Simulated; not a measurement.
Which YAML input does this script hand to the engine? (unnamed code through its Python package)

Script `scf_bana2mgp2o8.py`:
```python
"""Single point of BaNa2MgP2O8."""

from collections import Counter
import json
import warnings

import dft as az
import numpy as np
from pymatgen.core import Lattice, Structure
from pymatgen.io.ase import AseAtomsAdaptor

warnings.simplefilter("ignore", az.DeckWarning)

pmg_structure = Structure(
    Lattice([(5.3043, 0.0, 0.0), (-2.6521, 4.5937, 0.0), (0.0, 0.0, 6.9915)]),
    ["Na", "Na", "Ba", "Mg", "P", "P", "O", "O", "O", "O", "O", "O", "O", "O"],
    [
        (1 / 3, 2 / 3, 0.8217),
        (2 / 3, 1 / 3, 0.1783),
        (0.0, 0.0, 0.5),
        (0.0, 0.0, 0.0),
        (1 / 3, 2 / 3, 0.2612),
        (2 / 3, 1 / 3, 0.7388),
        (1 / 3, 2 / 3, 0.472),
        (2 / 3, 1 / 3, 0.528),
        (0.223, 0.869, 0.1761),
        (0.131, 0.354, 0.1761),
        (0.646, 0.777, 0.1761),
        (0.777, 0.131, 0.8239),
        (0.869, 0.646, 0.8239),
        (0.354, 0.223, 0.8239),
    ],
)
system = az.Crystal.from_ase(AseAtomsAdaptor.get_atoms(pmg_structure))

# functional, basis and sampling
calc = (
    system.calculation()
    .pseudopotentials("paw")
    .kpoints(mesh=(4, 4, 3))
    .occupations("fixed")
    .functional("LDA")
    .potential()
    .band_table()
)
result = calc.run(threads=1)
summary = result.report

print("%-22s %14.5f eV" % ("F = E - TS", summary["free_energy_ev"]))
print("%-22s %14.5f eV" % ("E", summary["internal_energy_ev"]))
print("%-22s %14.5f eV" % ("Harris-Foulkes", summary["harris_foulkes_ev"]))
print("%-22s %14.5f eV" % ("Fermi level", summary["fermi_energy_ev"]))

keep = ["free_energy_ev", "energy_sigma0_ev", "fermi_energy_ev", "n_iterations", "converged", "magnetization_mub", "n_kpoints"]
with open("bana2mgp2o8.json", "w") as handle:
    json.dump({key: summary[key] for key in keep}, handle, indent=1)

v = result.potential()
line = v.v_es_ev.mean(axis=(0, 1))
print("planar mean of the electrostatic potential along the third grid axis (eV):")
print(np.round(line[:: max(len(line) // 12, 1)], 3))

gap = None if "band_edges_ev" not in summary else summary["band_edges_ev"][1] - summary["band_edges_ev"][0]
print("gap on the k mesh:", "none reported" if gap is None else f"{gap:.3f} eV")

told = Counter((n["data"]["severity"], n["data"]["kind"]) for n in result.notices if n["event"] == "notice")
for (severity, kind), count in sorted(told.items()):
    print(f"{severity:8s} {kind} x{count}")
```

```console
$ python scf_bana2mgp2o8.py
F = E - TS               -16525.37475 eV
E                        -16525.37475 eV
Harris-Foulkes           -16525.37475 eV
Fermi level                   5.49093 eV
planar mean of the electrostatic potential along the third grid axis (eV):
[ 6.107  6.878 -2.686  0.611  5.867  4.137 -0.045  4.137  5.867  0.611
 -2.686  6.878]
gap on the k mesh: 5.079 eV
audit    band_cg_iterations x1
audit    preconditioner_resolved x1
```

`input.yaml`:
```yaml
crystal:
  lattice:
    - [5.3043, 0.0, 0.0]
    - [-2.6521, 4.5937, 0.0]
    - [0.0, 0.0, 6.9915]
  atoms:
    - { symbol: Na, position: [0.3333333333333, 0.6666666666667, 0.8217] }
    - { symbol: Na, position: [0.6666666666667, 0.3333333333333, 0.1783] }
    - { symbol: Ba, position: [0.0, 0.0, 0.5] }
    - { symbol: Mg, position: [0.0, 0.0, 0.0] }
    - { symbol: P, position: [0.3333333333333, 0.6666666666667, 0.2612] }
    - { symbol: P, position: [0.6666666666667, 0.3333333333333, 0.7388] }
    - { symbol: O, position: [0.3333333333333, 0.6666666666667, 0.472] }
    - { symbol: O, position: [0.6666666666667, 0.3333333333333, 0.528] }
    - { symbol: O, position: [0.223, 0.869, 0.1761] }
    - { symbol: O, position: [0.131, 0.354, 0.1761] }
    - { symbol: O, position: [0.646, 0.777, 0.1761] }
    - { symbol: O, position: [0.777, 0.131, 0.8239] }
    - { symbol: O, position: [0.869, 0.646, 0.8239] }
    - { symbol: O, position: [0.354, 0.223, 0.8239] }
kpoints:
  mp_grid: { grid: [4, 4, 3] }
hamiltonian:
  xc: lda
  pseudopotentials: { kind: paw }
scf:
  occupations: { method: fixed }
output:
  write_potential: true
  eigenvalues: true
```

On the command line:
```console
$ dft run input.yaml --threads 1 --pin off --max-ram 3072MiB --backend cpu --events-out ev --progress --plain --runs-dir out
Warning: 4 symmetry operations that the atoms keep within the bar at which the run's group was sought (crystal.symmetry.tolerance 1.0e-5, or twice it) were not taken beside the 2 unitary ones that the detection took (of a slab, those that keep its plane). If the more symmetric cell is meant, write the vectors of crystal.lattice to more decimals, or, with the positions in fractional coordinates, [...]
Engine: dft, x86_64-unknown-linux-gnu
Pseudopotentials: kind: paw
Pseudopotential: Na, paw, valence charge 9, recommended cutoff 420 eV (normal), Na.paw
Pseudopotential: Ba, paw, valence charge 10, recommended cutoff 420 eV (normal), Ba.paw
Pseudopotential: Mg, paw, valence charge 10, recommended cutoff 420 eV (normal), Mg.paw
Pseudopotential: P, paw, valence charge 5, recommended cutoff 420 eV (normal), P.paw
Pseudopotential: O, paw, valence charge 6, recommended cutoff 420 eV (normal), O.paw
Functional definition: SPW92
  exchange = slater_x
  correlation = pw_c
Crystal: 14 atoms, lattice volume = 170.357 Å³
Basis set: ecut = 420 eV, 3353 PW (Γ)
Bands: 62, of which v1, the nominal top of the filled ones, is band 48 counted from 1 (47 counted from 0)
Symmetry: 2 space group operations
Space group: P-1 (ITA 2), of the structure as read, at distance tolerance 5.5e-5 Å
k-points: 26 of 48
Non-local potential: Na, projectors of the file, l = 0: 3, l = 1: 2, l = 2: 1
Non-local potential: Ba, projectors of the file, l = 0: 3, l = 1: 2, l = 2: 2, l = 3: 2
Non-local potential: Mg, projectors of the file, l = 0: 3, l = 1: 2, l = 2: 1
Non-local potential: P, projectors of the file, l = 0: 2, l = 1: 2, l = 2: 2
Non-local potential: O, projectors of the file, l = 0: 2, l = 1: 2, l = 2: 1
PAW form: soft (Blöchl's): semilocal exchange-correlation on the pseudo side does not see the compensation charge
PAW frozen core: Na, regenerated for the run's functional, and the local potential with it (the file was generated under x = pbe(κ = 0.804, μ = 0.2195149727645171), c = pbe(β = 0.06672455060314922))
PAW frozen core: Ba, regenerated for the run's functional, and the local potential with it (the file was generated under x = pbe(κ = 0.804, μ = 0.2195149727645171), c = pbe(β = 0.06672455060314922))
PAW frozen core: Mg, regenerated for the run's functional, and the local potential with it (the file was generated under x = pbe(κ = 0.804, μ = 0.2195149727645171), c = pbe(β = 0.06672455060314922))
PAW frozen core: P, regenerated for the run's functional, and the local potential with it (the file was generated under x = pbe(κ = 0.804, μ = 0.2195149727645171), c = pbe(β = 0.06672455060314922))
PAW frozen core: O, regenerated for the run's functional, and the local potential with it (the file was generated under x = pbe(κ = 0.804, μ = 0.2195149727645171), c = pbe(β = 0.06672455060314922))
PAW one-centre angular grid: Na, 110 points (default); XC on 64 Gauss nodes
PAW one-centre angular grid: Ba, 194 points (default); XC on 64 Gauss nodes
PAW one-centre angular grid: Mg, 110 points (default); XC on 64 Gauss nodes
PAW one-centre angular grid: P, 110 points (default); XC on 64 Gauss nodes
PAW one-centre angular grid: O, 110 points (default); XC on 64 Gauss nodes
Initial density: superposition of atomic densities (neutral atoms: chi_scale 0, normalization atom), corrected by the library's trained network
Initial wavefunctions: pseudopotential atomic-orbital guess
Functional: x = slater, c = lda
SCF iter   1: F=—  HF=-16525.476461 eV  |F-HF|=—  |Δ(HF+E_count)|=         —  Δρ=1.46e-2  dr2=3.11e-1  ethr=1.77e-3  ⟨swp⟩=6.2  Hψ=6382  notcnv=0  defer=298
preconditioner: auto → Resta (q_TF=auto, 2.480 Å⁻¹)  ε∞=3.1  [insulator: Δε(μ)=4.897 eV  Ē_g=17.856 eV  n_scr=40 (ndim 8)  ℏωp=26.1 eV  f_vac=0.010  ε∞_Penn≈3.1]
SCF iter   2: F=—  HF=-16525.380281 eV  |F-HF|=—  |Δ(HF+E_count)|=   9.62e-2  Δρ=3.94e-3  dr2=1.37e-2  ethr=3.24e-4  ⟨swp⟩=3.0  Hψ=2587  notcnv=0  defer=312
SCF iter   3: F=—  HF=-16525.375931 eV  |F-HF|=—  |Δ(HF+E_count)|=   4.35e-3  Δρ=1.74e-3  dr2=3.92e-3  ethr=1.43e-5  ⟨swp⟩=2.7  Hψ=2567  notcnv=0  defer=312
SCF iter   4: F=—  HF=-16525.374761 eV  |F-HF|=—  |Δ(HF+E_count)|=   1.17e-3  Δρ=3.39e-4  dr2=1.13e-4  ethr=4.08e-6  ⟨swp⟩=3.0  Hψ=2265  notcnv=0  defer=312
SCF iter   5: F=—  HF=-16525.374745 eV  |F-HF|=—  |Δ(HF+E_count)|=   1.56e-5  Δρ=7.92e-5  dr2=6.93e-6  ethr=1.18e-7  ⟨swp⟩=2.7  Hψ=2576  notcnv=0  defer=303
SCF iter   6: F=—  HF=-16525.374746 eV  |F-HF|=—  |Δ(HF+E_count)|=   1.63e-7  Δρ=1.94e-5  dr2=5.65e-7  ethr=7.22e-9  ⟨swp⟩=2.0  Hψ=2313  notcnv=0  defer=302
SCF iter   7: F=—  HF=-16525.374746 eV  |F-HF|=—  |Δ(HF+E_count)|=   1.19e-7  Δρ=1.07e-5  dr2=1.52e-7  ethr=1.04e-10  ⟨swp⟩=20.8  Hψ=11583  notcnv=0
SCF iter   8: F=-16525.374746 eV  HF=-16525.374746 eV  |F-HF|=1.37e-8  |Δ(HF+E_count)|=   3.19e-8  Δρ=3.61e-6  dr2=2.07e-8  ethr=1.04e-10  ⟨swp⟩=3.0  Hψ=3010  notcnv=0
SCF 1 converged in 8 iterations: F = -16525.374746 eV  dr2 = 2.07e-8
  greatest PAW one-centre occupation: 1.000 electrons in one spin orbital (limit 2), on the Mg atom at site 3 (counted from 0), in its partial waves of l = 1
SCF converged after 8 iterations
Free energy (F): -16525.374746 eV
Harris-Foulkes:  -16525.374746 eV  (|F-HF|=1.37e-8)
Internal energy: -16525.374746 eV  (E = F + TS)
E sigma→0 (E₀):  -16525.374746 eV
Fermi energy:    5.490931 eV
--- Per-component energies (eV) ---
  E_band       = -820.251404
  E_kinetic    = 2062.409782
  E_local      = -7368.719055  (includes V_loc(G=0)·N_el)
  E_nonlocal   = 852.524619
  E_hartree    = 2625.593381
  E_xc         = -985.455326
  E_vxc        = -1154.833785  (∫ρ·V_xc dr)
  E_paw        = -8078.878403  (= ΣΔE_a)
  E_vpaw       = -462.839896  (= ΣTr[D̂ρ^β])
  E_aug_tail   = 0.020364  (compensation charges beyond the density's cutoff)
  E_ewald      = -5634.594956
  E_core_change = 1.724850  (= ΣΔE_core)
  E_smearing   = -0.000000  (= −TS)
  E_closure    = 0.000000  (closes the sum)
  Σ components = -16525.374746   (vs F -16525.374746, Δ=0.00e0)
--- Band table (eV; the first three rows and the last of 26) ---
  k-point 0: bands = ["-66.0023", "-42.9678", "-42.9672", "-33.4567", "-33.4379", "-33.4379", "-19.0743", "-15.5129", "-15.5052", "-15.4952", "-15.4952", "-15.4882", "-15.4882", "-14.3217", "-14.1789", "-11.9735", "-11.7610", "-11.3602", "-11.3602", "-11.2895", "-11.2894", "-4.5133", "-4.3034", "-4.3034", "-2.3975", "-1.4325", "0.4851", "0.4851", "0.6504", "0.6504", "0.9300", "0.9875", "2.4475", "2.5617", "2.5617", "3.4255", "3.4255", "3.5595", "3.5596", "4.1557", "4.2676", "4.2677", "5.1003", "5.1003", "5.2992", "5.2993", "5.3007", "5.4533", "10.5695", "12.3499", "12.9178", "12.9178", "13.5134", "13.9855", "13.9856", "14.4187", "14.4187", "14.5448", "15.1197", "15.6545", "15.6546", "15.9257"]
  k-point 1: bands = ["-66.0023", "-42.9678", "-42.9672", "-33.4567", "-33.4379", "-33.4379", "-19.0738", "-15.5166", "-15.5126", "-15.4951", "-15.4951", "-15.4883", "-15.4883", "-14.2910", "-14.1934", "-11.9254", "-11.8167", "-11.3498", "-11.3497", "-11.3002", "-11.3002", "-4.5249", "-4.3045", "-4.3045", "-2.2391", "-1.6662", "0.2844", "0.2844", "0.8970", "0.8971", "0.9887", "1.0253", "2.7427", "2.7427", "2.7985", "3.1316", "3.1316", "3.6751", "3.6751", "3.7039", "4.2204", "4.2205", "4.9409", "4.9409", "5.2809", "5.4178", "5.4178", "5.4521", "11.2022", "12.2320", "12.9689", "12.9690", "13.0732", "14.1288", "14.1288", "14.2742", "14.4819", "14.4819", "15.0665", "15.3974", "15.3975", "15.4039"]
  k-point 2: bands = ["-66.0023", "-42.9677", "-42.9673", "-33.4567", "-33.4379", "-33.4379", "-19.0648", "-15.5189", "-15.5164", "-15.5013", "-15.4989", "-15.4981", "-15.4890", "-14.2812", "-14.1530", "-11.9260", "-11.7613", "-11.4589", "-11.3742", "-11.3727", "-11.2821", "-4.4021", "-4.3289", "-4.3005", "-2.0017", "-1.3323", "0.0742", "0.5661", "0.6971", "0.8649", "0.9403", "1.1273", "2.5128", "2.7208", "2.7839", "3.2462", "3.3584", "3.5171", "3.5751", "3.6494", "4.0441", "4.1390", "4.7562", "4.8984", "5.1262", "5.2660", "5.2889", "5.4590", "11.3972", "12.4477", "12.7324", "12.9094", "13.6965", "13.9191", "14.2635", "14.3201", "14.6007", "15.1013", "15.2506", "15.5061", "15.6987", "15.8708"]
  k-point 25: bands = ["-66.0023", "-42.9676", "-42.9674", "-33.4567", "-33.4380", "-33.4379", "-19.0549", "-15.5448", "-15.5363", "-15.5022", "-15.4996", "-15.4971", "-15.4902", "-14.2025", "-14.1426", "-11.8516", "-11.7956", "-11.6095", "-11.4116", "-11.3698", "-11.2919", "-4.3694", "-4.3187", "-4.2450", "-1.4171", "-1.3266", "-0.0823", "0.4372", "0.7563", "0.9830", "1.0936", "1.1973", "2.4778", "2.5179", "2.7797", "3.0396", "3.3844", "3.5579", "3.6125", "3.7109", "3.8205", "3.9405", "4.6369", "4.6879", "4.9680", "5.0839", "5.1982", "5.4673", "12.0051", "12.4679", "12.8202", "13.4019", "13.5523", "13.6427", "14.1081", "14.6502", "14.8607", "15.0404", "15.4151", "15.5010", "15.8505", "15.9928"]
```

Notes:
- Absolute energies stand on the zero of these potentials, so only differences at equal settings mean something. A total without «per atom» is that of the cell as typed.
- Along an axis with an odd division the mesh misses the point at one half; a gap read on a finite mesh is an upper bound on this functional's gap.
- Semilocal gaps usually lie well under measured ones.
- The Fermi level of a run with fixed occupations marks the highest occupied state on its mesh, not mid-gap.
- The zero of the levels is a convention of the potentials, so an absolute Fermi energy is no work function.
- The structure is a deposited one; some such entries were measured under pressure or heat, so a shift against it needn't be the functional's error alone.
- Gaps and levels are Kohn-Sham values on a finite set of k-points, without spin-orbit coupling.
- Cost: about 17 core-seconds.

(Lines on the test bed's own set-up are left out of the output.)
